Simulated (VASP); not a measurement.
## PbI2: band structure with PBE

Crystal: PbI2.

```xyz
3
Lattice="4.5550 0.0000 0.0000 -2.2775 3.9447 0.0000 0.0000 0.0000 6.9770" Properties=species:S:1:pos:R:3 pbc="T T T"
Pb    0.0000    0.0000    0.0000
I     2.2775    1.3149    5.1281
I     0.0000    2.6298    1.8489
```

```yaml
Program: VASP 6.6.1
Task: band structure
Functional: PBE
Potentials_or_basis: VASP PAW PBE potentials, release 64 (Pb_d, I)
Cutoff: 520 eV
k_mesh: 8 × 8 × 4
Occupations: gaussian, width 0.02 eV
Spin: no spin polarisation
Ladder: free
Further_INCAR_settings: ALGO = Normal; EDIFF = 1e-07
```

- Pressure: 1.8 GPa
- Largest force: 0.171 eV/Å
- Band gap on the k mesh: 2.22 eV, direct
- Band gap along the path: 2.22 eV, direct

Forces on the atoms (eV/Å):
```
Pb   0.000  0.000  0.000
I    0.000  0.000 -0.171
I    0.000  0.000  0.171
```

Stress tensor (GPa, compression positive):
```
1.79 0.00 0.00
0.00 1.79 0.00
0.00 0.00 1.87
```

Levels at the corners of the path, in eV from the valence-band top:
```tsv
point	band 11	band 12	band 13	band 14	band 15	band 16	band 17	band 18
Γ	-1.03	-0.94	-0.94	-0.71	2.46	3.35	3.35	6.41
M	-2.10	-1.57	-0.78	-0.38	2.87	3.70	4.75	5.07
M	-2.10	-1.57	-0.78	-0.38	2.87	3.70	4.75	5.07
K	-2.33	-1.62	-1.62	-0.69	4.31	4.31	4.59	6.40
K	-2.33	-1.62	-1.62	-0.69	4.31	4.31	4.59	6.40
Γ	-1.03	-0.94	-0.94	-0.71	2.46	3.35	3.35	6.41
Γ	-1.03	-0.94	-0.94	-0.71	2.46	3.35	3.35	6.41
A	-1.16	-0.76	-0.76	0.00	2.22	3.17	3.17	6.41
A	-1.16	-0.76	-0.76	0.00	2.22	3.17	3.17	6.41
L	-1.73	-1.35	-1.14	-0.66	3.24	3.74	4.16	5.79
L	-1.73	-1.35	-1.14	-0.66	3.24	3.74	4.16	5.79
H	-2.68	-0.77	-0.77	-0.08	3.37	3.37	4.17	7.04
H	-2.68	-0.77	-0.77	-0.08	3.37	3.37	4.17	7.04
A	-1.16	-0.76	-0.76	0.00	2.22	3.17	3.17	6.41
L	-1.73	-1.35	-1.14	-0.66	3.24	3.74	4.16	5.79
M	-2.10	-1.57	-0.78	-0.38	2.87	3.70	4.75	5.07
K	-2.33	-1.62	-1.62	-0.69	4.31	4.31	4.59	6.40
H	-2.68	-0.77	-0.77	-0.08	3.37	3.37	4.17	7.04
```

It took 3.8 min on 1 thread of Intel(R) Xeon(R) Platinum 8559C (Emerald Rapids) (shared host), peak memory 0.33 GiB.

Caveat: spin-orbit coupling is left out, which as a rule narrows the gap of such compounds by several tenths of an eV; this functional lacks dispersion, which binds the layers, so the pressure and a relaxed spacing across them are unreliable. PBE gaps usually lie below the measured ones, often by a third to a half.
